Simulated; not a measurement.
**MgBr2 with an Mg vacancy: do the settings matter for the field gradients?**

Cell: a supercell of MgBr2 (CdI2 type, P-3m1) built from a computed structure from the Materials Project (it need not be an observed phase), with all atoms left at the host's positions.

Space group P-3m1 (No. 164); a = 11.5724, c = 12.8038 Å, γ = 120.00°.

| site | Wyckoff | site symmetry | x | y | z |
| --- | --- | --- | --- | --- | --- |
| Mg1 | 1b | -3m. | 0.0000 | 0.0000 | 0.5000 |
| Mg2 | 6g | .2. | 0.0000 | 0.3333 | 0.0000 |
| Mg3 | 6h | .2. | 0.0000 | 0.3333 | 0.5000 |
| Mg10 | 2d | 3m. | 0.3333 | 0.6667 | 0.0000 |
| Mg11 | 2d | 3m. | 0.3333 | 0.6667 | 0.5000 |
| Br18 | 6i | .m. | 0.1111 | 0.2222 | 0.1167 |
| Br19 | 6i | .m. | 0.1111 | 0.2222 | 0.6167 |
| Br20 | 6i | .m. | 0.1111 | 0.5556 | 0.1167 |
| Br21 | 6i | .m. | 0.1111 | 0.5556 | 0.6167 |
| Br24 | 6i | .m. | 0.4444 | 0.2222 | 0.1167 |
| Br25 | 6i | .m. | 0.4444 | 0.2222 | 0.6167 |

One atom of each set is listed.

Reference run. The numbers come from a DFT calculation (PBE, plane waves and PAW, scalar-relativistic, 420 eV cutoff, Γ-centred 2×2×2 k-points, Fermi–Dirac smearing 0.01 eV, cell charge -2).

Q: The input is changed as follows: `basis.ecutwfc`: not typed → 200 eV; `scf.initial_density.chi_scale`: not typed → 0.3. What happens to V_zz (10²¹ V/m²) and η?

A: 

```csv
site,V_zz reference,η reference,V_zz changed,η changed
Mg1,0.19,0.00,0.19,0.00
Mg2,0.44,0.06,0.41,0.09
Mg3,0.19,0.08,0.19,0.08
Mg10,0.15,0.00,0.14,0.00
Mg11,0.19,0.00,0.19,0.00
Br18,-17.88,0.21,-17.73,0.21
Br19,-5.14,0.01,-5.14,0.00
Br20,3.43,0.11,3.41,0.14
Br21,-4.55,0.10,-4.54,0.10
Br24,-3.96,0.13,-3.95,0.13
Br25,-4.88,0.10,-4.87,0.10
```

The largest change of V_zz is on Br18, from -17.88 to -17.73. In per cent, |V_zz| changes by -1 to 0 on Br (all sites that start above 0.5). SCF iterations: 8 and 11. New warnings: cutoff below recommended. In the changed run the cutoff of 200 eV lies below the one recommended for these PAW files, yet the gradients stay close to the reference.

On the reference run: The defect repeats with the cell of 53 atoms, so it feels its images: sites between two images don't show the values beside a lone defect, and zeros or small values of η there can come from the images' arrangement. Br and Mg carry a gradient in the pure host already, so the values there aren't the defect's effect alone. A uniform background compensates the cell's charge. The neighbours have not yet relaxed around the defect (largest force 0.86 eV/Å), so a real crystal will differ.

Timing: of two timed runs behind this (inputs of 53 atoms), the shorter took 11 s of wall time and the longer 24 s, on 4 threads of Intel Xeon 6975P-C (Granite Rapids). Launch command: `dft run input.yaml --threads 4 --pin off --max-ram 8192MiB --backend cpu --events-out ev --progress --plain --runs-dir out`. The machines were shared with other jobs. The program was a development build.
